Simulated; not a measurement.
## SiC2N4: energy along a strain

SiC2N4, Pn-3m, a = 6.686 Å. The structure is a COD entry; whether it is the stable form wasn't checked. The program: PBE, PAW, 420 eV, Γ-centred 4×4×4 mesh on 14 atoms, Gaussian smearing 0.05 eV; no spin polarisation. Cell vectors (Å): 6.686 0.000 0.000; 0.000 6.686 0.000; 0.000 0.000 6.686. The cell is strained by x per cent times the pattern (1 0 0 0 0 0) in the order xx yy zz yz xz xy (engineering shears), with fractional coordinates held. y is the free energy over the start, V0 = 21.351 Å³/atom.

```tsv
x (%)	y (meV/atom)
-2.00	?
-1.50	1.94
-1.00	0.89
-0.50	0.23
0.00	0.00
0.50	0.20
1.00	0.82
1.50	1.89
1.75	2.57
2.00	3.35
```

**Question.** Fit y = c2 x² + c3 x³ to the other rows, get the stiffness along the pattern, and predict the missing energy.

**Answer.** Least squares on the rows shown. y = 0.8533 x² − 0.008347 x³. The clamped-ion stiffness p·C·p = 2 × 8.533 eV × 160.2 / 21.351 Å³ = 128 GPa, which is C11 in these axes. At x = -2.00 the fit asked for gives 3.48 meV/atom. The run gave 3.46 meV/atom, so the fit is 0.02 meV/atom too high, within twice the rms miss on the fitted rows (0.02 meV/atom).

Cost: 10 runs of about 4.2 core-minutes in all, on Intel Xeon Processor @ 2.70GHz (shared hosts).